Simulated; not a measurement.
InSb, DFT, PBEsol, all-electron LAPW, scalar-relativistic, run on 1 thread of Arm Neoverse V2 on a shared host.

The cell is COD entry 9008853, as deposited and not checked against the literature; nothing was relaxed. The listed cell was then made from it by scaling, straining or moving an atom.

Command: `dft run input.yaml --threads 1 --pin off --max-ram 3072MiB --backend cpu --events-out ev --progress --plain --runs-dir out`

```yaml
crystal:
  lattice:
    - [0.064782, 3.271491, 3.271491]
    - [3.271491, 0.064782, 3.271491]
    - [3.271491, 3.271491, 0.064782]
  atoms:
    - { symbol: In, position: [0.0, 0.0, 0.0] }
    - { symbol: Sb, position: [0.75, 0.75, 0.75] }
kpoints:
  mp_grid: { grid: [9, 9, 9] }
  band_path:
    path:
      - [0.0, 0.0, 0.0]
      - [-0.5, -0.5, -0.5]
      - [-0.5, -0.2451701269, -0.7548298731]
      - [-0.2451701269, 0.2451701269, -0.5]
      - [0.0, 0.0, -0.5]
      - [0.0, 0.0, 0.0]
      - [0.0, 0.3725850634, -0.3725850634]
      - [-0.3725850634, 0.0, -0.6274149366]
      - [-0.5, 0.0, -0.5]
    npoints: 5
scf:
  occupations: { method: fermi_dirac, width: 0.05 }
hamiltonian:
  xc: pbesol
  pseudopotentials: { kind: all_electron, lapw: { basis_error: 0.00025 } }
output:
  forces: true
  stress: true
  eigenvalues: true
```

Question: How large is the problem that the program sets up?

Answer: 85 irreducible k-points, 803 plane waves at Γ, 27 bands.

Question: Estimate the wall time and the peak memory.

Answer: 76 s of wall time for 7 SCF iterations, with a peak of 0.55 GiB. Times on shared machines scatter by tens of per cent.
